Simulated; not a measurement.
Theory: DFT PBE, scalar-relativistic, plane waves, PAW. Settings: cutoff 420 eV, Γ-centred meshes spaced at most about 0.3 Å⁻¹ (2π included), Gaussian smearing. No spin polarisation.

Each guess is relaxed in cell and atoms at zero pressure, on a coarse mesh first where it starts far from rest and then on a converged one. The steps can't lower the symmetry of the start, but it can rise. Energies are static (0 K, no zero-point motion).

Two unrelaxed guesses for MgI2:

A.

```yaml
crystal:
  lattice:
    - [5.96732, 0.00000, 0.00000]
    - [0.00000, 5.96732, 0.00000]
    - [0.00000, 0.00000, 5.96732]
  atoms:
    - { symbol: Mg, position: [0.00000, 0.00000, 0.00000] }
    - { symbol: I, position: [0.50000, 0.00000, 0.00000] }
    - { symbol: I, position: [0.00000, 0.50000, 0.00000] }
```

B.

```yaml
crystal:
  lattice:
    - [0.00000, 4.04808, 4.04808]
    - [4.04808, 0.00000, 4.04808]
    - [4.04808, 4.04808, 0.00000]
  atoms:
    - { symbol: Mg, position: [0.00000, 0.00000, 0.00000] }
    - { symbol: I, position: [0.25000, 0.25000, 0.25000] }
    - { symbol: I, position: [0.75000, 0.75000, 0.75000] }
```

Question: Where do they end, and which end is lower?

Answer: A ends lower, by 37 meV/atom. A: P4/mmm at 70.8 Å³/atom → P4/mmm at 69.4 Å³/atom; B: Fm-3m at 44.2 Å³/atom → Fm-3m (fluorite type) at 35.6 Å³/atom. Counting I atoms around Mg (those within 1.25 times the shortest such distance or 1.15 times the sum of covalent radii), the end of A has Mg 4 and the end of B has Mg 8. End of A. Conventional cell: a = 5.622 Å, c = 6.592 Å. Mg has 4 I at 2.81 Å; I has 2 Mg at 2.81 Å. End of B. Conventional cell: a = 7.532 Å. Mg has 8 I at 3.26 Å; I has 4 Mg at 3.26 Å and 6 I at 3.77 Å.

Cells without such a test can be saddle points. Shaken at random and relaxed again, the end of A falls into a cell with space group P-1 (No. 2), 0.37 eV/atom lower, so it is a saddle point or a shallow minimum. Neither end is the lowest form computed: that has the cadmium iodide type, space group P-3m1 (No. 164), is reached from a measured cell (COD) and lies 0.41 eV/atom below the better end. No dispersion correction is applied, so the spacing and binding between layers, chains or molecules are poorly described (P4/mmm), and this can change margins and order among such cells. These runs have no spin–orbit coupling, which can matter for I.

Some structure types and database cells were kept out of the candidates from the start, so a known form may be missing.
